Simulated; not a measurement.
**HfIr3: course of a relaxation**

The calculation used DFT r2SCAN, scalar-relativistic, plane waves, PAW. (500 eV cutoff, 8×8×8 k-mesh, Gaussian smearing of 0.10 eV, no spin polarisation)

What was changed: 2 of 8 Ir sites taken by Hf, cell and atoms relaxed.

Spin–orbit coupling is left out, which can shift energies with elements as heavy as these.

Command:

```bash
dft run input.yaml --threads 1 --pin off --max-ram 2560MiB --backend cpu --events-out ev --progress --plain --runs-dir out
```

Input:

```yaml
crystal:
  lattice:
    - [0.0, 4.002999046, 4.002999046]
    - [4.002999046, 0.0, 4.002999046]
    - [4.002999046, 4.002999046, 0.0]
  atoms:
    - { symbol: Hf, position: [0.0, 0.0, 0.0] }
    - { symbol: Ir, position: [0.0, 0.0, 0.5] }
    - { symbol: Ir, position: [0.0, 0.5, 0.0] }
    - { symbol: Ir, position: [0.0, 0.5, 0.5] }
    - { symbol: Ir, position: [0.5, 0.0, 0.0] }
    - { symbol: Ir, position: [0.5, 0.0, 0.5] }
    - { symbol: Hf, position: [0.5, 0.5, 0.0] }
    - { symbol: Ir, position: [0.5, 0.5, 0.5] }
basis:
  ecutwfc: 500
kpoints:
  mp_grid: { grid: [8, 8, 8] }
hamiltonian:
  xc: r2scan
scf:
  occupations: { method: gaussian, width: 0.1 }
output:
  forces: true
  stress: true
  eigenvalues: true
relax:
  adjacent_minimum: "off"
  f_tol: 0.015
  max_steps: 60
  cell: { stress_tol: 0.15 }
```

F is the free energy. Steps run on the plane waves of an earlier cell, but the last one, and at times one on the way, on a freshly chosen basis, so a repeated geometry can differ a little in energy.

Steps:

```
step F − F(1) (eV) largest force component (eV/Å) V (Å³/atom) P (GPa)
   1         0.0000                           0.000       16.036   -10.71
   2        -0.1346                           0.000       14.810    13.20
   3        -0.3309                           0.000       15.511    -1.36
   4        -0.3345                           0.000       15.440    -0.11
   5        -0.3323                           0.000       15.440    -0.13
   6        -0.3324                           0.000       15.433     0.00
   7        -0.3324                           0.000       15.433     0.00
```

Relaxed structure:

```cif
data_structure
_symmetry_space_group_name_H-M 'P 1'
_symmetry_Int_Tables_number 1
_cell_length_a 5.5514
_cell_length_b 5.5514
_cell_length_c 5.6095
_cell_angle_alpha 59.653
_cell_angle_beta 59.653
_cell_angle_gamma 62.203
_cell_volume 123.47
loop_
_atom_site_label
_atom_site_type_symbol
_atom_site_fract_x
_atom_site_fract_y
_atom_site_fract_z
_atom_site_occupancy
Hf1 Hf 0.00000 0.00000 0.00000 1
Ir1 Ir 0.00000 0.00000 0.50000 1
Ir2 Ir 0.00000 0.50000 0.00000 1
Ir3 Ir 0.00000 0.50000 0.50000 1
Ir4 Ir 0.50000 0.00000 0.00000 1
Ir5 Ir 0.50000 0.00000 0.50000 1
Hf2 Hf 0.50000 0.50000 0.00000 1
Ir6 Ir 0.50000 0.50000 0.50000 1
```

It takes space group Cmmm (No. 65, orthorhombic). The conventional cell has a = 5.609 Å, b = 7.676 Å, c = 2.868 Å, α = 90.00°, β = 90.00°, γ = 90.00°. Around Hf (site symmetry mmm) lie 10 Ir at 2.78 to 2.80 Å and 2 Hf at 2.87 Å. Ir (site symmetry mmm) has 10 Ir at 2.78 to 2.87 Å and 2 Hf at 2.80 Å as nearest neighbours. Around Ir (site symmetry 2/m) lie 4 Hf at 2.78 Å and 8 Ir at 2.78 to 2.87 Å.

The run converged. It took 7.2 min on 1 thread of Intel(R) Xeon(R) 6975P-C (Granite Rapids) (shared host), peak memory 1.4 GiB.